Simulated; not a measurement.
Runs of the program on Zr2S4N. The cell holds a slab with vacuum, 14 atoms: a = 7.260 Å, b = 7.260 Å, c = 21.064 Å, α = 90.00°, β = 90.00°, γ = 120.00°.

```tsv
level	cutoff (eV)	gap on the mesh (eV)	largest force (eV/Å)	work function (eV)
RPBE	420	1.00	3.54	5.59
r2SCAN	500	1.26	3.89	5.82
PBEsol	420	0.88	3.48	5.73
revPBE	420	(b)	3.54	5.59
BLYP	420	(a)	3.61	5.46
```

Alike in all rows: task band structure; potentials or basis built-in PAW; no spin polarisation; cell N2 (tilted) over a bridge site of the (0 0 1) slab of ZrS2, cut from the database cell, not relaxed; k mesh 4 × 4 × 1; smearing fermi-dirac 0.05 eV.

Fill in the values left out.

(a) 0.99; (b) 0.98.

Caveats: the PAW data sets come from PBE, with cores solved anew for the run's functional, which leaves a small shift of forces and pressure.

A k mesh can miss the band edges, and the runs leave out spin-orbit coupling on Zr.

Runs at the PBE level aren't shown here.

Cost: 5 timed runs behind this (inputs of 14 atoms) took 67 s to 2.5 min of wall time each (median 69 s), on 4 threads of Arm Neoverse V2. The hosts were shared with other jobs. The program was a development build.
